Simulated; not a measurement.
Single points with PBE, PAW, spin-restricted, at the geometries given.

Task: Rank them by the largest force on an atom, smallest first.
A.
Cs2HgSe2 (420 eV, 3×3×6 mesh on the cell that ran, as a rule the primitive one, gaussian 0.2595 eV)
```
Hg Cs Se
1.0
     8.20488    0.00000    0.00000
     0.00000   10.35541    0.00000
     0.00000    0.00000    4.72270
Hg Cs Se
2 4 4
Direct
  0.50000 0.50000 0.00000
  0.00000 0.00000 0.00000
  0.39222 0.83311 0.50000
  0.60778 0.16689 0.50000
  0.89222 0.66689 0.50000
  0.10778 0.33311 0.50000
  0.23025 0.59445 0.00000
  0.76975 0.40555 0.00000
  0.73025 0.90555 0.00000
  0.26975 0.09445 0.00000
```
B.
CuMoS2 (420 eV, 10×10×10 mesh on the cell that ran, as a rule the primitive one, gaussian 0.1848 eV)
```cif
data_structure
_symmetry_space_group_name_H-M 'R3m:H'
_symmetry_Int_Tables_number 160
_cell_length_a 3.5756
_cell_length_b 3.5756
_cell_length_c 19.1670
_cell_angle_alpha 90.000
_cell_angle_beta 90.000
_cell_angle_gamma 120.000
_cell_volume 212.22
loop_
_atom_site_label
_atom_site_type_symbol
_atom_site_symmetry_multiplicity
_atom_site_Wyckoff_symbol
_atom_site_fract_x
_atom_site_fract_y
_atom_site_fract_z
_atom_site_occupancy
Cu1 Cu 3 a 0.66667 0.33333 0.18583 1
Mo1 Mo 3 a 0.00000 0.00000 0.00000 1
S1 S 3 a 0.66667 0.33333 0.06723 1
S2 S 3 a 0.00000 0.00000 0.25830 1
```
C.
BaCd2Si2 (420 eV, 8×8×5 mesh on the cell that ran, as a rule the primitive one, fermi-dirac 0.018 eV)
```
Si Cd Ba
1.0
     2.34488    4.06145    0.00000
    -2.34488    4.06145    0.00000
     0.00000    0.00000    7.93207
Si Cd Ba
2 2 1
Direct
  0.33330 0.33340 0.26410
  0.66670 0.66660 0.73590
  0.33330 0.33340 0.62740
  0.66670 0.66660 0.37260
  0.00000 0.00000 0.00000
```

Result: A (0.34 eV/Å), C (0.55 eV/Å), B (1.49 eV/Å).

Origins: CuMoS2, a known structure type with other elements, at an estimated volume; BaCd2Si2, a known structure type with other elements, at an estimated volume; Cs2HgSe2, a database entry at a rescaled volume. Caveats for one or more cells: many states at the Fermi level without spin polarisation, so a magnetic state may lie lower; wide smearing.

Cost: 3 timed runs behind this (inputs of 4 to 10 atoms) needed 41 s to 2.8 min of wall time each, on one thread (processor not recorded). The program was a development build.
